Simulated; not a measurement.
A crystal relaxed with r2SCAN in a plane-wave code has space group C2/m (No. 12) and a = 10.327 Å, b = 6.198 Å, c = 7.208 Å, β = 102.1°.

| atom | site | x | y | z |
| --- | --- | --- | --- | --- |
| K | 4i | 0.3235 | 0.0000 | 0.3010 |
| K | 2c | 0.0000 | 0.0000 | 0.5000 |
| K | 2a | 0.0000 | 0.0000 | 0.0000 |
| V | 4i | 0.3623 | 0.0000 | 0.7975 |
| Xx | 4i | 0.2139 | 0.0000 | 0.8588 |
| Xx | 8j | 0.3800 | 0.2219 | 0.6710 |
| Xx | 2b | 0.5000 | 0.0000 | 0.0000 |

With r2SCAN the valence top lies at Γ and the conduction bottom at Y₂, 3.87 eV higher; the smallest vertical gap, at Γ, is 3.90 eV. A second conduction valley, at Γ, lies only 35 meV higher, so their order isn't settled. With HSE06 the valence top lies at Γ and the conduction bottom at Y₂, 5.07 eV higher; the smallest vertical gap, at Γ, is 5.11 eV. PBE gives an indirect gap of 3.50 eV, from Γ to Y₂; the least direct gap is 3.55 eV at Γ. Meshes: r2SCAN 6×6×4, HSE06 4×4×2, PBE 6×6×4. r2SCAN's ε∞ is 2.8 along all three axes, to this precision.

Question: Which element is Xx?
A. S
B. Se
C. Te
D. O

Answer: D. Xx is O: K4V2O7 (C2/m) from a database of computed structures. K has 10 O at 2.76–3.32 Å; K has 6 O at 2.58–3.03 Å; K has 8 O at 2.62–3.10 Å; V has 4 O at 1.68–1.81 Å; O has 1 V at 1.68 Å and 5 K at 2.62–3.30 Å; O has 1 V at 1.68 Å and 5 K at 2.58–3.32 Å; O has 2 V at 1.81 Å and 4 K at 3.10–3.11 Å.

Spin-unpolarised throughout; all numbers are computed.

The meshes of the hybrids are coarse, so their gaps aren't converged to the digits shown.

For a response run the program warns that the ground state's bands aren't all converged, so ε∞ carries an extra error.

Time and hardware: 7 timed runs behind this (inputs of 13 atoms) took 4.8 s to 1.7 min of wall time each (median 53 s), on one NVIDIA H100 GPU, with 2 threads of AMD EPYC 7R13 (Zen 3). For example: r2SCAN single point, 4.8 s; PBE band structure, 7.6 s; r2SCAN relaxation, 35 s; HSE06 single point, 53 s; PBE relaxation, 62 s. This isn't a like-for-like benchmark. The hosts were shared with other jobs. The program was a development build.
